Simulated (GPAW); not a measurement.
# Sn (P-1) in GPAW: relaxation of cell and atoms with revPBE+D3(BJ)

Aim: the relaxation of cell and atoms of Sn with revPBE+D3(BJ).

Everything below comes from runs of GPAW 26.7.0. Logs are shortened: lines on timing, memory, paths and dates and some standing lists are left out, and cuts for length are marked. The log counts tension as positive stress, the text compression.

## (1) The cell of the first run

The typed cell holds 1 atom: a = 3.234 Å, b = 3.520 Å, c = 3.421 Å, α = 119.67°, β = 114.67°, γ = 94.75°.

This isn't the form of Sn at room conditions, which is tetragonal (white tin).

## (2) Relaxation of cell and atoms, revPBE+D3(BJ) (cell sheared at random, sigma 0.06, atoms nudged by 0.01 Å)

Input file run.py:

```python
from ase import Atoms
from ase.calculators.mixing import SumCalculator
from ase.filters import FrechetCellFilter
from ase.io import write
from ase.optimize import BFGS
from dftd3.ase import DFTD3
from gpaw import GPAW, PW

atoms = Atoms(['Sn'],
              cell=[[-1.66643981, 1.70778749, 2.18280218],
                    [1.79387178, -1.85892325, 2.39165312],
                    [1.69371338, 1.88544402, -2.29756241]],
              scaled_positions=[[0.0, 0.0, 0.0]],
              pbc=True)

calc = GPAW(mode=PW(600),
            xc='revPBE',
            kpts={'size': (8, 8, 9), 'gamma': True},
            occupations={'name': 'fermi-dirac', 'width': 0.05},
            nbands=14,
            convergence={'density': 1e-05, 'energy': 1e-05},
            maxiter=150,
            txt='gpaw.txt')
atoms.calc = SumCalculator([calc, DFTD3(method='revpbe', damping='d3bj')])
opt = BFGS(FrechetCellFilter(atoms), trajectory='relax.traj', logfile='-')
done = opt.run(fmax=0.02, steps=40)
calc.write('gs.gpw')
write('result.traj', atoms)
print('Converged:', done)
print('Cell:', atoms.cell.cellpar().round(4))
print('Volume:', round(atoms.get_volume(), 4))
print(atoms.get_scaled_positions().round(5))
```

Potentials or basis: the program's PAW data sets (release 1.2.1) made for this functional, pw.

The run is started by

```bash
OMP_NUM_THREADS=1 python run.py
```

gpaw.txt:

```text
__  _  _
 | _ |_)|_||  |
 |__||  | ||/\| - 26.7.0

Input parameters:
  mode=PW(ecut=600.0),
  convergence={'density': 1e-05, 'energy': 1e-05},
  kpts=MonkhorstPack(size=(8, 8, 9), gamma=True),
  maxiter=150,
  nbands=14,
  occupations=Occupations(name='fermi-dirac', width=0.05),
  xc=XC(name='revPBE')

Diagonalizing LCAO Hamiltonian
Converting LCAO to pw mode

       Sn

Atoms  # Å, Bohr magnetons
|   | symbol |        x |        y |        z |    initial magnetic moments |
|---|--------|----------|----------|----------|-----------------------------|
| 0 |     Sn | 0.000000 | 0.000000 | 0.000000 | ( 0.0000,  0.0000,  0.0000) |

Unit cell  # Å
| periodic |         x |         y |         z |  lengths |     angles |
|----------|-----------|-----------|-----------|----------|------------|
|      yes | -1.666440 |  1.707787 |  2.182802 | 3.233912 | 119.671251 |
|      yes |  1.793872 | -1.858923 |  2.391653 | 3.520451 | 114.670818 |
|      yes |  1.693713 |  1.885444 | -2.297562 | 3.420871 |  94.753850 |

Number of symmetries: 2
Symmetry operations  # r_c * U_cc + t_c -> r_c
|   | kind |            matrix            |
|---|------|------------------------------|
| 0 |  E   |  1, 0, 0,  0, 1, 0,  0, 0, 1 |
| 1 |  i   | -1, 0, 0,  0,-1, 0,  0, 0,-1 |
[... 285 lines left out ...]
convergence criteria:
[... 6 lines left out ...]
|iter     | |      energy | eigst |  dens |
|---------|-|-------------|-------|-------|
|iter:   1| |   -3.697594 | -0.84 |       |
|iter:   2| |   -3.694703 | -3.20 | -1.89 |
|iter:   3| |   -3.678395 | -3.31 | -1.92 |
|iter:   4| |   -3.678338 | -4.03 | -2.58 |
|iter:   5| |   -3.678498 | -4.33 | -3.04 |
|iter:   6| |   -3.678501 | -6.05 | -3.89 |
|iter:   7| |   -3.678501c| -7.42c| -4.63 |
|iter:   8| |   -3.678501c| -7.96c| -5.11c|

Converged in 8 steps
Energy contributions relative to reference atoms: (reference = -168017.085184)

Energy contributions:
  Kinetic:           4.971057
  Coulomb:          -4.926344
  Zero:             -0.001692
  External:          0.000000
  Xc:               -3.719282
  Entropy:          -0.004480
  Spinorbit:         0.000000
  ----------------------------
  Free energy:      -3.680741
  Extrapolated:     -3.678501

dipole moment: (-6.051927, -5.813747, -7.613183)  # |e|*Ang
[... 531 lines left out ...]
convergence criteria:
[... 6 lines left out ...]
|iter     | |      energy | eigst |  dens |
|---------|-|-------------|-------|-------|
|iter:   1| |   -3.669309 | -1.53 |       |
|iter:   2| |   -3.669233 | -4.28 | -2.43 |
|iter:   3| |   -3.668376 | -4.41 | -2.46 |
|iter:   4| |   -3.668360 | -5.56 | -3.21 |
|iter:   5| |   -3.668362c| -6.74 | -3.91 |
|iter:   6| |   -3.668362c| -7.73c| -4.53 |
|iter:   7| |   -3.668362c| -8.74c| -5.49c|

Converged in 7 steps
Energy contributions relative to reference atoms: (reference = -168017.085184)

Energy contributions:
  Kinetic:           7.095567
  Coulomb:          -6.502957
  Zero:             -0.004192
  External:          0.000000
  Xc:               -4.255488
  Entropy:          -0.002586
  Spinorbit:         0.000000
  ----------------------------
  Free energy:      -3.669656
  Extrapolated:     -3.668362

dipole moment: (-5.745309, -5.732903, -7.418841)  # |e|*Ang
[... 341 lines left out ...]
convergence criteria:
[... 6 lines left out ...]
|iter     | |      energy | eigst |  dens |
|---------|-|-------------|-------|-------|
|iter:   1| |   -3.673575 | -3.50 |       |
|iter:   2| |   -3.673575 | -6.15 | -3.40 |
|iter:   3| |   -3.673566c| -6.35 | -3.42 |
|iter:   4| |   -3.673566c| -7.45c| -4.14 |
|iter:   5| |   -3.673566c| -7.81c| -4.83 |
|iter:   6| |   -3.673566c| -8.46c| -5.65c|

Converged in 6 steps
Energy contributions relative to reference atoms: (reference = -168017.085184)

Energy contributions:
  Kinetic:           6.918604
  Coulomb:          -6.370036
  Zero:             -0.003973
  External:          0.000000
  Xc:               -4.217059
  Entropy:          -0.002204
  Spinorbit:         0.000000
  ----------------------------
  Free energy:      -3.674668
  Extrapolated:     -3.673566

dipole moment: (-5.750322, -5.760153, -7.435650)  # |e|*Ang
[... 154 lines left out ...]
convergence criteria:
[... 6 lines left out ...]
|iter     | |      energy | eigst |  dens |
|---------|-|-------------|-------|-------|
|iter:   1| |   -3.673591 | -2.24 |       |
|iter:   2| |   -3.673587 | -4.98 | -2.87 |
|iter:   3| |   -3.673488c| -5.35 | -2.89 |
|iter:   4| |   -3.673486c| -6.47 | -3.60 |
|iter:   5| |   -3.673487c| -7.70c| -4.25 |
|iter:   6| |   -3.673487c| -8.33c| -5.25c|

Converged in 6 steps
Energy contributions relative to reference atoms: (reference = -168017.085184)

Energy contributions:
  Kinetic:           6.921285
  Coulomb:          -6.371160
  Zero:             -0.003885
  External:          0.000000
  Xc:               -4.218635
  Entropy:          -0.002184
  Spinorbit:         0.000000
  ----------------------------
  Free energy:      -3.674579
  Extrapolated:     -3.673487

dipole moment: (-5.766835, -5.751561, -7.421740)  # |e|*Ang
[... 23 lines left out ...]
Stress tensor  # eV/Ang^3
|         x |         y |         z |
|-----------|-----------|-----------|
| -0.029159 | -0.000142 |  0.000110 |
| -0.000142 | -0.029063 | -0.000288 |
|  0.000110 | -0.000288 | -0.028167 |

Forces  # eV/Ang
|       x |       y |       z |
|---------|---------|---------|
| 0.00000 | 0.00000 | 0.00000 |  # Sn   0

# Writing to gs.gpw (mode='')
```

stdout:

```text
Step          Energy          fmax
BFGS:    0       -4.348445        0.830188
BFGS:    1       -4.371880        0.656006
BFGS:    2       -4.404811        0.499218
BFGS:    3       -4.410481        0.218190
BFGS:    4       -4.412762        0.150300
BFGS:    5       -4.414540        0.035118
BFGS:    6       -4.414572        0.030855
BFGS:    7       -4.414655        0.019846
Converged: True
Cell: [  3.2901   3.2924   3.2762 116.9107 116.8749  95.9868]
Volume: 26.0127
[[0. 0. 0.]]
```

Run time: 2.8 min. Hardware: 1 thread of Intel Xeon 6975P-C (Granite Rapids), shared host; peak memory 0.36 GiB.

Results:

| Item | Value |
| --- | --- |
| Free energy | -4.4157 eV |
| Relaxed volume | 26.01 Å³/atom |
| Relaxed cell | a = 3.290 Å, b = 3.292 Å, c = 3.276 Å, α = 116.91°, β = 116.87°, γ = 95.99° |
| Space group after relaxing (to 0.05 Å) | I4/mmm (No. 139) |
| Energy gained by relaxing | 66.2 meV/atom |
| Ionic steps | 8 |
| Pressure after relaxing | 0.0 GPa |
| Band gap on the k mesh | none (metal or under the smearing width) |
| Dispersion energy per atom | -0.741 eV |

The path:
```
step  energy change (eV)  largest force (eV/Å)  pressure (GPa)  volume (Å³)
   1              0.0000                0.0000           -3.74        28.61
   2             -0.0234                0.0000           -2.75        27.80
   3             -0.0564                0.0000            2.42        25.03
   4             -0.0620                0.0000            0.37        25.86
   5             -0.0643                0.0000            0.25        25.90
   6             -0.0661                0.0000           -0.01        26.01
   7             -0.0661                0.0000           -0.03        26.02
   8             -0.0662                0.0000           -0.03        26.01
```

Final structure:
```yaml
crystal:
  lattice:
    - [-1.73011, 1.72369, 2.20468]
    - [1.72835, -1.73518, 2.20047]
    - [1.70804, 1.71325, -2.20922]
  atoms:
    - { symbol: Sn, position: [0.00000, 0.00000, 0.00000] }
```

Caveat: the real-space grid changes only in steps as the cell moves; pairwise dispersion overbinds metals, which lowers pressure and volume.
